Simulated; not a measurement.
**LaTl3: all-electron results**

```
La Tl
1.0
     4.79900    0.00000    0.00000
     0.00000    4.79900    0.00000
     0.00000    0.00000    4.79900
La Tl
1 3
Cartesian
  0.0000 0.0000 0.0000
  0.0000 2.3995 2.3995
  2.3995 0.0000 2.3995
  2.3995 2.3995 0.0000
```

Atoms are numbered in the order listed.

The cell is COD entry 1538104, as deposited and not checked against the literature; nothing was relaxed.

Spin–orbit coupling is left out, though it moves levels of the heavy atoms by tenths of an eV or more.

All numbers are computed: DFT, PBE, all-electron LAPW, scalar-relativistic; DFT, PBE, PAW with the program's default frozen-core files, scalar-relativistic.

For LAPW: a Γ-centred 8×8×8 k mesh, Fermi–Dirac smearing of 0.05 eV, basis error target 1 meV/atom, no spin polarisation. PAW takes a cutoff of 420 eV at this cell. The runs share mesh, smearing and spin set-up. Values come from LAPW unless marked.

| Quantity | Value |
| --- | --- |
| Pressure at this cell | 3.35 GPa |
| Band gap | none: bands cross the Fermi level, a metal |
| Density of states at the Fermi level (0.2 eV bin) | 2.07 states/eV per cell |
| Löwdin charges (with 0.03 e of the cell spilling out of the atomic basis, so their sizes and signs hang on that basis) | La1 0.31, Tl2 -0.09 e |
| Bader charges (from the PAW run) | La1 +1.22, Tl2 -0.41 e |
| Volume per atom | 27.63 Å³ |

Run times: of two timed runs behind this (inputs of 4 atoms), the shorter took 29 s of wall time and the longer 2.7 min, on one thread of Arm Neoverse V1. Launch command: `dft run input.yaml --threads 1 --pin off --max-ram 4096MiB --backend cpu --events-out ev --progress --plain --runs-dir out`. The hosts were shared, and the program was a development build.
